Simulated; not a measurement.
# ZnGa2O4 (Fd-3m): SCF with some post-processing, by script

A script is to give an SCF with some post-processing; the system is ZnGa2O4 (Fd-3m).

Computed with the Python package of the program. Level of theory: DFT PBE, plane waves, PAW.

## Step 1: Starting point

Symmetry: Fd-3m, No. 227, cubic system. Conventional cell: a = 8.342 Å, b = 8.342 Å, c = 8.342 Å, α = 90.00°, β = 90.00°, γ = 90.00°. Zn (site symmetry -43m) has 4 O at 1.97 Å as nearest neighbours. Ga (site symmetry -3m) is surrounded by 6 O at 1.99 Å. O (site symmetry 3m) is surrounded by 1 Zn at 1.97 Å and 3 Ga at 1.99 Å.

No structure file is read: the coordinates are typed or built in the script.

## Step 2: Script

znga2o4.py

```python
"""Electronic structure of ZnGa2O4, looked at from several sides."""

from dataclasses import dataclass
from pathlib import Path
import warnings

import dft as az
from ase.data import atomic_numbers
import numpy as np
import spglib


@dataclass(frozen=True)
class Settings:
    filling: str = "Methfessel-Paxton"
    sigma: float = 0.02
    xc: str = "pbe"


opts = Settings()


def main() -> None:
    warnings.simplefilter("ignore", az.DeckWarning)

    znga2o4 = (
        az.Lattice.fcc(8.34238)
        .space_group(227, origin_choice=1)
        .atom("Zn", [0.5, 0.0, 0.5])
        .atom("Ga", [0.375, 0.875, 0.125])
        .atom("O", [0.11349, 0.38651, 0.11349])
        .primitive()
    )

    calculation = (
        znga2o4.calculation()
        .occupations(opts.filling, width=opts.sigma)  # smearing steadies the SCF of a metal
        .kpoints(5)
        .functional(opts.xc)
        .density_of_states(energy_step=0.05, method="smearing", broadening_width=0.1)
        .band_table()
        .density()
        .electron_localization_function()
        .output_files(volumetric_format="npy")
    )
    session = calculation.session()
    planned = session.plan(threads=1)
    out = planned.execute()
    data = out.report

    energy = data["free_energy_ev"]
    print("ZnGa2O4: {:.6f} eV = {:.6f} Ry = {:.6f} Ha".format(energy, energy / 13.605693, energy / 27.211386))
    print("Fermi level {:.4f} eV, {} k-points, {} symmetry operations".format(data["fermi_energy_ev"], data["n_kpoints"], data["n_symmetry_ops"]))

    dos = out.density_of_states()
    energy = np.asarray(dos.energies_ev) - dos.fermi_ev
    states, count = np.asarray(dos.spin_summed_g_bin_mean_per_ev), np.asarray(dos.spin_summed_integrated)
    g_fermi = float(np.interp(0.0, energy, states))
    print(f"g(E_F) = {g_fermi:.3f} states/eV per cell")
    for low, high in ((-10, -6), (-6, -3), (-3, 0), (0, 3)):
        print(f"states between {low} and {high} eV: {np.interp(high, energy, count) - np.interp(low, energy, count):.3f}")

    # direct or indirect, as far as the mesh can tell
    levels = np.array(data["eigenvalues_ev"])
    filled = round(data["n_electrons"] / 2)
    top, bottom = levels[:, filled - 1], levels[:, filled]
    print("top of band", filled, "at k =", data["kpoints_frac"][top.argmax()], f"{top.max():.4f} eV")
    print("bottom of band", filled + 1, "at k =", data["kpoints_frac"][bottom.argmin()], f"{bottom.min():.4f} eV")
    print(f"gap by band count {bottom.min() - top.max():.3f} eV, least direct gap {(bottom - top).min():.3f} eV")

    # ELF is 0.5 in a uniform gas and nears 1 where pairs localise
    folder = Path(out.write_results("elf"))
    elf = np.load(folder / "elf.npy")
    peak = np.unravel_index(elf.argmax(), elf.shape)
    print(f"largest ELF {elf.max():.3f} at grid fractions", np.round(np.array(peak) / elf.shape, 3))
    for level in (0.2, 0.5, 0.7, 0.8, 0.9):
        print(f"share of the cell with ELF over {level}: {np.mean(elf > level):.3f}")

    # the band energy is the weighted sum of filled levels
    eps, occ = np.array(data["eigenvalues_ev"]), np.array(data["occupations"])
    wk = np.tile(data["kweights"], len(eps) // len(data["kweights"]))
    print(f"sum of w f eps = {wk @ (eps * occ).sum(axis=1):.4f} eV, reported band energy {data['components']['e_band']:.4f} eV")

    spg_cell = (out.lattice.cell_ang, [s.position_frac for s in out.lattice.sites], [atomic_numbers[s.symbol] for s in out.lattice.sites])
    # the group found depends on the tolerance
    for tolerance in (1e-5, 1e-3, 1e-1):
        print(f"symprec {tolerance:g} A: {spglib.get_spacegroup(spg_cell, symprec=tolerance)}")
    print("operations used by the run:", data["n_symmetry_ops"])


if __name__ == "__main__":
    main()
```

## Step 3: The input behind the calls

The engine receives this input:

```yaml
crystal:
  lattice:
    bravais: fcc
    a: 8.34238
  space_group: 227
  setting:
    origin_choice: 1
  atoms:
    - { symbol: Zn, position: [0.5, 0.0, 0.5] }
    - { symbol: Ga, position: [0.375, 0.875, 0.125] }
    - { symbol: O, position: [0.11349, 0.38651, 0.11349] }
  reduce_to_primitive: true
kpoints:
  mp_grid:
    grid: [5, 5, 5]
hamiltonian:
  xc: pbe
scf:
  occupations:
    method: methfessel_paxton
    width: 0.02
output:
  write_density: true
  volumetric_format: npy
  elf: true
  dos:
    de: 0.05
    method:
      smearing:
        sigma: 0.1
  eigenvalues: true
```

## Step 4: Running it

Started as:

```console
> python znga2o4.py
```

The log of the run:

```text
ZnGa2O4: -26314.316847 eV = -1934.066633 Ry = -967.033316 Ha
Fermi level 9.5244 eV, 10 k-points, 48 symmetry operations
g(E_F) = 0.000 states/eV per cell
states between -10 and -6 eV: 11.997
states between -6 and -3 eV: 34.591
states between -3 and 0 eV: 21.412
states between 0 and 3 eV: 0.277
top of band 62 at k = [0.0, 0.2, -0.19999999999999996] 8.2180 eV
bottom of band 63 at k = [0.0, 0.0, 0.0] 10.8305 eV
gap by band count 2.612 eV, least direct gap 2.782 eV
largest ELF 1.000 at grid fractions [0.125 0.625 0.625]
share of the cell with ELF over 0.2: 0.380
share of the cell with ELF over 0.5: 0.210
share of the cell with ELF over 0.7: 0.126
share of the cell with ELF over 0.8: 0.048
share of the cell with ELF over 0.9: 0.000
sum of w f eps = 53.4161 eV, reported band energy 53.4161 eV
symprec 1e-05 A: Fd-3m (227)
symprec 0.001 A: Fd-3m (227)
symprec 0.1 A: Fd-3m (227)
operations used by the run: 48
```

Wall time 7 s (1 thread of Arm Neoverse V2, shared host); peak memory 0.49 GiB.

Lines on the test bed's own set-up are left out of the output.

## Step 5: What the engine kept of the run

The report of the run holds:

| item | value |
| --- | --- |
| SCF cycles in all | 6 |
| k-points solved | 10 |
| plane waves | 2741 |
| bands | 76 |
| valence electrons | 124 |
| free energy (eV) | -26314.31685 |
| Fermi level (eV) | 9.524 |
| lowest empty less highest filled level on the mesh, by band count (eV) | 2.612 |

## Step 6: Density of states

From dos.tsv among the run's results, states per cell in windows of 2 eV from the Fermi level (on a coarse mesh the curve is spiky, and it ends where the bands solved end):

```
from  to  states
 -10  -8    0.00
  -8  -6   12.15
  -6  -4   25.42
  -4  -2   19.92
  -2   0   10.51
   0   2    0.02
   2   4    0.92
   4   6    6.51
   6   8    8.77
```

## Step 7: Fields in real space

Density in a lattice plane of the grid's cell (edges 5.90 and 5.90 Å, at 0.387 of the third edge), which holds O.

Ten even steps from ' ' (0.05 e/Å³) to '@' (7.40 e/Å³):
```
            ..::--::..              ::==++==::  
            ..==****==..            ::++%%%%++::
..          ..--##@@%%==..          ..--##%%##==
..            ..==##%%**::            ..--++++==
..              ..--====::..              ..::..
                    ......                      
                                                
                                                
                                                
            ..::::::..            ..::::::..    
            ..--****==..          ..==****==..  
            ..--##@@%%==..        ..==%%@@%%==..
              ..==##%%**::          ::++%%%%++::
..              ..--====::..          ..--====::
        ....        ......                ......
        ..::..                                  
          ....                                  
                                                
                                                
                                    ........    
```
Columns run along the first of these edges and rows up along the second, over one cell in 24 and 20 even steps from the bottom left corner. Atoms in the plane (fractional): O at (0.86, 0.86), O at (0.39, 0.39), O at (0.84, 0.39), O at (0.39, 0.84).

ELF in the same plane.

Ten even steps from ' ' (0.03) to '@' (0.82):
```
==..    --##@@@@@@@@@@##--..  ..==%%@@@@@@@@@@##
%%--    ::##@@@@%%%%@@@@##--    --##@@%%****%%@@
@@**::  ..++%%@@##==**@@@@**::  ..++%%@@##++##@@
@@%%==..  ::**@@@@****%%@@%%==..  ::**@@@@@@%%@@
@@##==..  ..::**%%@@@@@@@@%%++::....::++%%@@@@@@
##++--..  ......==##%%@@%%##==..........--++####
--::..    ........::--====--::..........  ..::--
        ..::----::..  ......  ....----::..      
        ::++##%%##++--..      ..==**####**==::  
      ..--##@@@@@@@@%%++..  ..::**%%@@@@@@%%**--
--      --##@@@@%%##%%%%++::..::**@@@@%%%%@@@@**
++..    ..++%%@@##--++@@@@++....==%%@@**--**@@@@
##::......::++@@@@****%%@@##--..::**@@%%****%%@@
%%::........::++@@@@@@@@@@%%++....--##@@@@@@@@@@
##::............==##@@@@@@##==::....::++%%@@@@@@
++::..............::++****++--..........--++****
::....................::::::..    ..........::::
        ............            ..::::::..      
        ..::::::::....        ..--++**##**==::  
      ..--++######**==::      ..==##@@@@@@@@##--
```
Columns run along the first of these edges and rows up along the second, over one cell in 24 and 20 even steps from the bottom left corner. Atoms in the plane (fractional): O at (0.86, 0.86), O at (0.39, 0.39), O at (0.84, 0.39), O at (0.39, 0.84).

Both are smooth fields of the valence electrons: close to the nuclei they are not physical.

The highest ELF values outside the cores: 0.84 in the shell around O, 0.6 Å from O.

## Step 8: What came out

```
                     quantity                                value
                  free energy  -26314.3168 eV (-1879.5941 eV/atom)
              gap on the mesh                              2.61 eV
highest ELF outside the cores          0.84, in the shell around O
```

**Reading.** On the mesh the gap is 2.61 eV; the true edges may lie between its points. Semilocal functionals usually give gaps below the measured ones. Notes:
- Along an axis with an odd division the mesh misses the point at one half; a gap read on a finite mesh is an upper bound on this functional's gap.
- The zero of the levels is a convention of the potentials, so an absolute Fermi energy is no work function.
- In a crystal with a gap the Fermi level's place inside it depends on smearing and mesh.
- The crystal has a gap of about 2.61 eV on the mesh; any density of states at or just above the Fermi level is the tail of the broadening.
- Densities and potentials on the grid are those of the valence electrons, and inside the cores they hang on the potentials used.
- The structure comes from a database of computed cells and needn't be a stable or known phase.
- Gaps and levels are Kohn-Sham values on a finite set of k-points, without spin-orbit coupling.
- The density of states is complete only as far up as bands were computed.
